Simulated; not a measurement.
## TlPF₆: what a change does to the field gradients

Base: a structure deposited in the COD, its atoms then relaxed with PBE in this cell.

```
Tl P F
1.0
     7.94000    0.00000    0.00000
     0.00000    7.94000    0.00000
     0.00000    0.00000    7.94000
Tl P F
4 4 24
Direct
  0.50000 0.50000 0.50000
  0.00000 0.50000 0.00000
  0.00000 0.00000 0.50000
  0.50000 0.00000 0.00000
  0.00000 0.00000 0.00000
  0.50000 0.00000 0.50000
  0.50000 0.50000 0.00000
  0.00000 0.50000 0.50000
  0.13131 0.14339 0.93131
  0.36869 0.85661 0.43131
  0.63131 0.35661 0.06869
  0.86869 0.64339 0.56869
  0.93131 0.13131 0.14339
  0.43131 0.36869 0.85661
  0.06869 0.63131 0.35661
  0.56869 0.86869 0.64339
  0.14339 0.93131 0.13131
  0.85661 0.43131 0.36869
  0.35661 0.06869 0.63131
  0.64339 0.56869 0.86869
  0.86869 0.85661 0.06869
  0.63131 0.14339 0.56869
  0.36869 0.64339 0.93131
  0.13131 0.35661 0.43131
  0.06869 0.86869 0.85661
  0.56869 0.63131 0.14339
  0.93131 0.36869 0.64339
  0.43131 0.13131 0.35661
  0.85661 0.06869 0.86869
  0.14339 0.56869 0.63131
  0.64339 0.93131 0.36869
  0.35661 0.43131 0.13131
```

Sites (sets of like atoms) are named by element and the number of their first atom in this list.

The numbers come from a DFT calculation (PBE, plane waves and PAW, scalar-relativistic, 420 eV cutoff, Γ-centred 3×3×3 k-points, Fermi–Dirac smearing 0.02 eV).

Gradients in 10²¹ V/m², for some of the sites:

| site | atoms | V_zz base | η base | V_zz variant | η variant |
| --- | --- | --- | --- | --- | --- |
| Tl1 | 1 | 0.78 | 0.00 | 0.82 | 0.02 |
| Tl3 | 3 | 0.78 | 0.00 | 0.77 | 0.11 |
| Tl4 | 4 | 0.78 | 0.00 | 0.74 | 0.10 |
| P6 | 6 | -0.054 | 0.00 | -0.22 | 0.06 |
| P8 | 8 | -0.054 | 0.00 | -0.055 | 0.15 |
| F9 | 9, 11, 12, 13, 14, … | 18.85 | 0.08 | 18.85 | 0.08 |
| F17 | 17 | 18.85 | 0.08 | 18.85 | 0.07 |
| F18 | 18, 21, 27 | 18.85 | 0.08 | 18.86 | 0.08 |
| F24 | 24 | 18.85 | 0.08 | 18.86 | 0.07 |
| F10 | 10, 19 | 18.85 | 0.08 | 18.83 | 0.08 |
| F16 | 16 | 18.85 | 0.08 | 18.84 | 0.08 |
| F22 | 22 | 18.85 | 0.08 | 18.78 | 0.08 |
| F31 | 31 | 18.85 | 0.08 | 18.77 | 0.08 |
| F28 | 28 | 18.85 | 0.08 | 18.68 | 0.08 |

**Question.** Which change was made?
A. z stretched by 3 %, ions at fixed fractional positions
B. atom 28 (F) moved by 0.05 Å along (0.050, 0.000, 0.000) Å
C. xy engineering shear strain of -3 %, ions at fixed fractional positions
D. volume scaled by 0.98, ions at fixed fractional positions

**Answer.** B. It leaves 32 symmetry-distinct sites where the base has 3, which no other option does. The largest change of V_zz is on F28, from 18.85 to 18.68. In per cent, |V_zz| changes by -4 to +5 on Tl, -1 to 0 on F (all sites that start above 0.5). The table leaves out 3 of the 17 sites, with |V_zz| up to 0.78; their tensors move by 0.01 at most along any direction. The statements above cover all sites.

Spin–orbit coupling is left out, which by the program's warning shifts gradients at and beside heavy atoms such as Tl by some per cent, and by up to a factor of two.
For the variant: The atoms aren't relaxed after the move (largest force 0.5 eV/Å).

Time and hardware: 5 timed runs behind this (inputs of 32 atoms) needed 41 s to 4.4 min of wall time each (median 1.7 min), on one thread of Arm Neoverse V2. Launch command: `dft run input.yaml --threads 1 --pin off --max-ram 3072MiB --backend cpu --events-out ev --progress --plain --runs-dir out`. The hosts were shared with other jobs. The program was a development build.
